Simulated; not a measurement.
CaAgAs: single run

Run with:

```bash
dft run input.yaml --threads 1 --pin off --max-ram 2560MiB --backend cpu --events-out ev --progress --plain --runs-dir out
```

Input:

```yaml
crystal:
  lattice:
    - [7.317922, 0.0, 0.0]
    - [-3.658961, 6.337509, 0.0]
    - [0.0, 0.0, 4.337524]
  atoms:
    - { symbol: Ag, position: [0.2492, 0.0, 0.0] }
    - { symbol: Ag, position: [0.7508, 0.7508, 0.0] }
    - { symbol: Ag, position: [0.0, 0.2492, 0.0] }
    - { symbol: Ca, position: [0.5854, 0.0, 0.5] }
    - { symbol: Ca, position: [0.4146, 0.4146, 0.5] }
    - { symbol: Ca, position: [0.0, 0.5854, 0.5] }
    - { symbol: As, position: [0.3333, 0.6667, 0.0] }
    - { symbol: As, position: [0.6667, 0.3333, 0.0] }
    - { symbol: As, position: [0.0, 0.0, 0.5] }
  symmetry: { tolerance: 0.0003 }
kpoints:
  mp_grid: { grid: [3, 3, 4], shift: [0, 0, 0] }
magnetization:
  spin_polarized: false
scf:
  occupations: { method: tetrahedron_uncorrected }
hamiltonian:
  pseudopotentials: { kind: paw }
  xc: pbe
basis:
  ecutwfc: 420
output:
  forces: true
  stress: true
  eigenvalues: true
  write_density: true
  write_potential: true
  elf: true
  volumetric_format: npy
```

Origin of the cell: a database entry, scaled a little.

Output (shortened):

```
Warning: the atoms were moved onto the symmetric positions of the space group found under crystal.symmetry.tolerance 3.0e-4 (fractional; no operation is sought that the atoms, as they stand i […]
band count auto-derived: 82 (N_el = 132.0; filled up to band 66; 80 by the electrons, moments and atoms)
Pseudopotentials: kind: paw
Pseudopotential: Ag, paw, valence charge 19, recommended cutoff 420 eV (normal), Ag.paw
Pseudopotential: Ca, paw, valence charge 10, recommended cutoff 420 eV (normal), Ca.paw
Pseudopotential: As, paw, valence charge 15, recommended cutoff 420 eV (normal), As.paw
Functional definition: PBE
  exchange = pbe_x(kappa = kappa, mu = beta*pi^2/3)
  correlation = pbe_c(beta = beta)
Crystal: 9 atoms, lattice volume = 201.163 Å³
Basis set: ecut = 420 eV, 3939 PW (Γ), exchange–correlation on 100×100×60 points (8 copies of the dense FFT grid, shifted against one another)
Bands: 82, of which v1, the nominal top of the filled ones, is band 66 counted from 1 (65 counted from 0)
[… 9 lines left out …]
Initial density: superposition of atomic densities (neutral atoms: chi_scale 0, normalization atom), corrected by the library's trained network
Functional: x = pbe(κ = 0.804, μ = 0.219515), c = pbe(β = 0.066725)
SCF iter   1: F=—  HF=-42797.703077 eV  Δρ=1.00e-3  dr2=2.04e-3  defer=37
SCF iter   2: F=—  HF=-42797.704063 eV  Δρ=6.55e-4  dr2=1.09e-3  defer=81
SCF iter   3: F=—  HF=-42797.704174 eV  Δρ=3.08e-4  dr2=2.11e-4  defer=81
SCF iter   4: F=—  HF=-42797.704221 eV  Δρ=1.18e-4  dr2=3.33e-5  defer=81
SCF iter   5: F=—  HF=-42797.704118 eV  Δρ=5.44e-5  dr2=8.24e-6  defer=81
SCF iter   6: F=—  HF=-42797.704117 eV  Δρ=9.03e-6  dr2=3.51e-7  defer=81
SCF iter   7: F=-42797.704117 eV  HF=-42797.704117 eV  Δρ=4.04e-6  dr2=4.15e-8
SCF 1 converged in 7 iterations: F = -42797.704117 eV  dr2 = 4.15e-8
SCF converged after 7 iterations
Free energy (F): -42797.704117 eV
Harris-Foulkes:  -42797.704117 eV  (|F-HF|=2.42e-8)
Internal energy: -42797.704117 eV  (E = F + TS)
E sigma→0 (E₀):  -42797.704117 eV
Fermi energy:    10.797805 eV
--- Per-component energies (eV) ---
  E_band       = -2033.101151
  E_kinetic    = 2725.308163
  E_local      = -16256.550734  (includes V_loc(G=0)·N_el)
  E_nonlocal   = -1580.161629
  E_hartree    = 7635.472684
  E_xc         = -1205.137628
  E_vxc        = -1457.722738  (∫ρ·V_xc dr)
  E_paw        = -19788.351098  (= ΣΔE_a)
  E_vpaw       = -734.904260  (= ΣTr[D̂ρ^β])
  E_aug_tail   = 0.000933  (compensation charges beyond the density's cutoff)
  E_ewald      = -14328.284809
  E_smearing   = -0.000000  (= −TS)
  Σ components = -42797.704117   (vs F -42797.704117, Δ=0.00e0)
--- Forces (eV/Å), atoms counted from 1 ---
  atom   1  Ag     0.056756     0.000000     0.000000
  atom   2  Ag    -0.028378    -0.049152     0.000000
  atom   3  Ag    -0.028378     0.049152     0.000000
  atom   4  Ca     0.048795     0.000000     0.000000
  atom   5  Ca    -0.024398    -0.042258     0.000000
  atom   6  Ca    -0.024398     0.042258     0.000000
  atom   7  As    -0.000000    -0.000000     0.000000
  atom   8  As     0.000000     0.000000     0.000000
  atom   9  As    -0.000000     0.000000     0.000000
  max |Σ_I F_I| component: 1.97e-17 eV/Å
--- Stress (GPa, compression-positive) ---
       -1.558011       0.000000       0.000000
       -0.000000      -1.558011       0.000000
        0.000000       0.000000      -1.344372
  P = ⅓ Tr σ = -1.4868 GPa (-14.868 kbar)
```

It ran for 16 s on 1 thread of Arm Neoverse V1, with other jobs on the host, peak memory 0.45 GiB, from the program's own first density.
